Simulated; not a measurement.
**Ta2N under changes of volume**

One of the cells (13.622 Å³/atom); the others are scaled copies at fixed shape and fractional positions:

```
Ta N
1.0
     3.11286    0.00000    0.00000
    -1.55643    2.69582    0.00000
     0.00000    0.00000    4.86984
Ta N
2 1
Direct
  0.33333 0.66667 0.25471
  0.66667 0.33333 0.74529
  0.00000 0.00000 0.00000
```

The cell comes from a database or a generator and needn't be the stable form of this composition.

| Item | Value |
| --- | --- |
| Program | unnamed code |
| Functional | r2SCAN |
| Potentials or basis | all-electron LAPW, scalar-relativistic |
| Cutoff | 337 eV (chosen from the basis error) |
| Basis error allowed | 0.002 eV/atom |
| k mesh | 10 × 10 × 6 |
| Occupations | fermi-dirac, width 0.05 eV |
| Spin | no spin polarisation |

```tsv
volume (Å³/atom)	energy over the lowest point (meV/atom)	pressure (GPa)	largest force (eV/Å)
12.805	24.13	14.2	0.485
13.077	6.29	7.0	0.346
13.350	0.00	0.6	0.220
13.622	4.10	-5.2	0.105
13.895	?	?	?
14.167	39.34	-15.1	0.097
14.439	68.69	-19.3	0.185
```

Q: What does the run at 13.895 Å³/atom give?

A: Energy over the lowest point 17.52 meV/atom; pressure -10.4 GPa; largest force 0.000 eV/Å.

Worked out: A Birch-Murnaghan fit of order 3 (a polynomial in V^(-2/3)) to the other rows has its minimum at 13.37 Å³/atom with B0 = V·E''(V) = 297 GPa and B' = 4.2 at fixed shape and positions, which overstates the stiffness. It gives 17.55 meV/atom at 13.895 Å³/atom, against the run's 17.52, and -dE/dV = -10.5 GPa, against -10.4.

Energies are extrapolated to zero smearing.

Run times: 7 timed runs behind this (r2SCAN single point; inputs of 3 atoms) needed 34 to 36 s of wall time each (median 36 s), on 2 threads of Arm Neoverse V1. Launch command: `dft run input.yaml --threads 2 --pin off --max-ram 6144MiB --backend cpu --events-out ev --progress --plain --runs-dir out`. The hosts were shared with other jobs. The program was a development build.
